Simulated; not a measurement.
The calculation used DFT PBE, scalar-relativistic, plane waves, PAW. All cells share a 420 eV cutoff and Γ-centred k meshes spaced at most about 0.3 Å⁻¹ (about 0.25 or finer for metals, 2π included). No spin polarisation in the final relaxations.

Temperature and zero-point effects are left out.

Compare these two cells of HfSeS, each relaxed at this level.

A.

```
CELL_PARAMETERS angstrom
1.73444 -5.75585 0.00000
1.73444 5.75585 0.00000
0.00000 0.00000 6.37539
ATOMIC_POSITIONS crystal
Hf 0.40095 0.59905 0.25000
Hf 0.59905 0.40095 0.75000
Se 0.73071 0.26929 0.25000
Se 0.26929 0.73071 0.75000
S 0.00000 0.00000 0.00000
S 0.00000 0.00000 0.50000
```

B.

```
CELL_PARAMETERS angstrom
5.45754 0.00000 0.00000
0.00000 5.45754 0.00000
0.00000 0.00000 4.85762
ATOMIC_POSITIONS crystal
Hf 0.00000 0.50000 0.95524
Hf 0.50000 0.00000 0.04476
Se 0.00000 0.00000 0.00000
Se 0.50000 0.50000 0.00000
S 0.00000 0.50000 0.47121
S 0.50000 0.00000 0.52879
```

Task: Which is lower in energy, and by how much?

Result: A is lower, by 127 meV/atom. A has space group Cmcm (No. 63), 21.2 Å³/atom and no gap on its mesh; B has space group P4/nmm (No. 129), 24.1 Å³/atom and no gap. The denser one is the lower, and pressure would at first widen the difference. In A, Hf is surrounded by 2 Se at 2.62 Å and 4 S at 2.62 Å; around Se lie 2 Hf at 2.62 Å; S is surrounded by 4 Hf at 2.62 Å. In B, Hf is surrounded by 1 S at 2.35 Å, 1 S at 2.51 Å and 4 Se at 2.74 Å; Se has 4 Hf at 2.74 Å; S is surrounded by 1 Hf at 2.35 Å and 1 Hf at 2.51 Å. Both come from invented guesses. A third cell relaxed alike, in P3m1 (a Materials Project cell), lies 0.31 eV/atom below the lower of the two.

Spin–orbit coupling, which can matter for Hf, is left out. Cells relaxed within their symmetry can be saddle points.

Run times: 3 of the runs behind this (PBE cell relaxation; inputs of 3 to 6 atoms) took 18 s to 4.8 min of wall time each, on one thread of Intel Xeon Platinum 8488C (Sapphire Rapids). Launch command: `dft run input.yaml --threads 1 --pin off --max-ram 2560MiB --backend cpu --events-out ev --progress --plain --runs-dir out`. The hosts were shared, so the times are rough. The program was a development build.
